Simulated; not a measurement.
**CsCl: energy along a strain**

CsCl, Pm-3m, a = 4.123 Å (as given, not relaxed at this level: 0.2 GPa). The program: r2SCAN, PAW, 500 eV, Γ-centred 6×6×6 mesh on 2 atoms, Gaussian smearing 0.05 eV; no spin polarisation. Cell vectors (Å): 4.123 0.000 0.000; 0.000 4.123 0.000; 0.000 0.000 4.123. The cell is strained by x per cent times the pattern (0 0 0 0 1 0) in the order xx yy zz yz xz xy (engineering shears), with fractional coordinates held. y is the free energy over the start, V0 = 35.044 Å³/atom. Symmetry makes y even in x.

| x (%) | y (meV/atom) |
| --- | --- |
| -6.00 | ? |
| -3.00 | 0.98 |
| 0.00 | 0.00 |
| 0.75 | 0.06 |
| 1.50 | 0.24 |
| 2.25 | 0.55 |
| 3.75 | 1.53 |
| 4.50 | 2.21 |
| 5.25 | 3.01 |

Question: Fit y = c2 x² + c4 x⁴ to the other rows, get the stiffness along the pattern, and predict the missing energy.

Answer: Least squares on the rows shown. y = 0.1085 x² + 2.615×10⁻⁵ x⁴. The clamped-ion stiffness p·C·p = 2 × 1.085 eV × 160.2 / 35.044 Å³ = 9.9 GPa, which is C55 in these axes (C44 of the cubic crystal). At x = -6.00 the fit asked for gives 3.94 meV/atom. The run gave 3.94 meV/atom, the same to the digits shown.

Cost: 9 of the runs behind this (r2SCAN single point; inputs of 2 atoms) took 4 to 9.9 s of wall time each (median 8 s), on one thread of Arm Neoverse V1. Launch command: `dft run input.yaml --threads 1 --pin off --max-ram 2560MiB --backend cpu --events-out ev --progress --plain --runs-dir out`. The hosts were shared with other jobs. The program was a development build.
